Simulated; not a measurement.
AlGaN2 (P-4m2), a sublattice moved along a line

The calculation used DFT LDA, scalar-relativistic, plane waves, PAW. Cutoff 420 eV, Γ-centred 8×8×6 k-points, Gaussian smearing of 0.05 eV. No spin polarisation. Energies are free energies at this smearing, counted from the undisturbed cell; pressure is positive in compression.

Reference structure (as given, not relaxed at this level; it stands at -5.0 GPa, and it needn't be the usual structure):

```yaml
crystal:
  lattice:
    - [3.14088, 0.00000, 0.00000]
    - [0.00000, 3.14088, 0.00000]
    - [0.00000, 0.00000, 4.42384]
  atoms:
    - { symbol: Al, position: [0.50000, 0.50000, 0.50000] }
    - { symbol: Ga, position: [0.00000, 0.00000, 0.00000] }
    - { symbol: N, position: [0.50000, 0.00000, 0.73826] }
    - { symbol: N, position: [0.00000, 0.50000, 0.26174] }
```

Every Ga atom is moved by x along the Cartesian unit vector (-0.805, 0.000, -0.593); the cell and all other atoms stay fixed.

```tsv
x (Å)	ΔE (meV/cell)
-0.2000	248.3
-0.1500	147.5
-0.1000	69.4
-0.0500	18.4
0.0000	0.0
0.0500	20.7
0.1000	88.5
0.1500	212.7
0.1750	299.6
0.2000	405.1
```

Predict the pressure (GPa) at each point.

| x (Å) | pressure (GPa) |
| --- | --- |
| -0.2000 | -3.2 |
| -0.1500 | -3.9 |
| -0.1000 | -4.5 |
| -0.0500 | -4.8 |
| 0.0000 | -5.0 |
| 0.0500 | -4.8 |
| 0.1000 | -4.3 |
| 0.1500 | -3.3 |
| 0.1750 | -2.6 |
| 0.2000 | -1.8 |

Timing: 10 of the runs behind this (LDA single point; inputs of 4 atoms) took 10 to 17 s of wall time each (median 14 s), on one thread of AMD EPYC (Zen 3) or Intel Xeon at 2.5 GHz (Skylake/Cascade Lake). Launch command: `dft run input.yaml --threads 1 --pin off --max-ram 2560MiB --backend cpu --events-out ev --progress --plain --runs-dir out`. The hosts were shared with other jobs. The program was a development build.
